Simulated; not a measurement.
# Relaxing TlF

Level of theory: DFT PBE, scalar-relativistic, plane waves, PAW. Settings: 420 eV cutoff, 8×8×6 k-mesh, Gaussian smearing of 0.02 eV, no spin polarisation.

What was changed: uniaxial strain along a, with b, c and atoms relaxed: -2.0 %.

Spin–orbit coupling is left out, which can shift energies with elements as heavy as these.

Input:

```yaml
crystal:
  lattice:
    - [2.7870485207, 2.7870485207, 0.0]
    - [-2.8581466972, 2.8581466972, 0.0]
    - [0.0, 0.0, 5.7162933944]
  atoms:
    - { symbol: Tl, position: [0.0, 0.0, 0.0] }
    - { symbol: Tl, position: [0.5, 0.5, 0.5] }
    - { symbol: F, position: [0.5, 0.5, 0.0] }
    - { symbol: F, position: [0.0, 0.0, 0.5] }
basis:
  ecutwfc: 420
kpoints:
  mp_grid: { grid: [8, 8, 6] }
hamiltonian:
  xc: pbe
scf:
  occupations: { method: gaussian, width: 0.02 }
output:
  forces: true
  stress: true
  eigenvalues: true
relax:
  adjacent_minimum: "off"
  f_tol: 0.008
  max_steps: 40
  cell: { stress_tol: 0.05, fix: [a, angles] }
```

F is the free energy. Steps run on the plane waves of an earlier cell, but the last one, and at times one on the way, on a freshly chosen basis, so a repeated geometry can differ a little in energy. The held parts of the cell keep their stress, so P needn't end at zero.

Steps:

```json
{"step": "1", "F − F(1) (eV)": "0.0000", "largest force component (eV/Å)": "0.000", "V (Å³/atom)": "22.767", "P (GPa)": "0.32"}
{"step": "2", "F − F(1) (eV)": "0.0008", "largest force component (eV/Å)": "0.000", "V (Å³/atom)": "22.921", "P (GPa)": "0.08"}
{"step": "3", "F − F(1) (eV)": "0.0004", "largest force component (eV/Å)": "0.000", "V (Å³/atom)": "22.880", "P (GPa)": "0.14"}
{"step": "4", "F − F(1) (eV)": "-0.0005", "largest force component (eV/Å)": "0.000", "V (Å³/atom)": "22.880", "P (GPa)": "0.16"}
```

Relaxed structure:

```cif
data_structure
_symmetry_space_group_name_H-M 'P 1'
_symmetry_Int_Tables_number 1
_cell_length_a 3.9415
_cell_length_b 4.0632
_cell_length_c 5.7146
_cell_angle_alpha 90.000
_cell_angle_beta 90.000
_cell_angle_gamma 90.000
_cell_volume 91.52
loop_
_atom_site_label
_atom_site_type_symbol
_atom_site_fract_x
_atom_site_fract_y
_atom_site_fract_z
_atom_site_occupancy
Tl1 Tl 0.00000 0.00000 0.00000 1
Tl2 Tl 0.50000 0.50000 0.50000 1
F1 F 0.50000 0.50000 0.00000 1
F2 F 0.00000 0.00000 0.50000 1
```

The structure is orthorhombic, space group Immm (No. 71). Conventional cell: a = 3.941 Å, b = 4.063 Å, c = 5.715 Å, α = 90.00°, β = 90.00°, γ = 90.00°. Around Tl (site symmetry mmm) lie 6 F at 2.83 to 2.86 Å. F (site symmetry mmm) has 6 Tl at 2.83 to 2.86 Å as nearest neighbours.

The run converged. The run took roughly 20 core-seconds.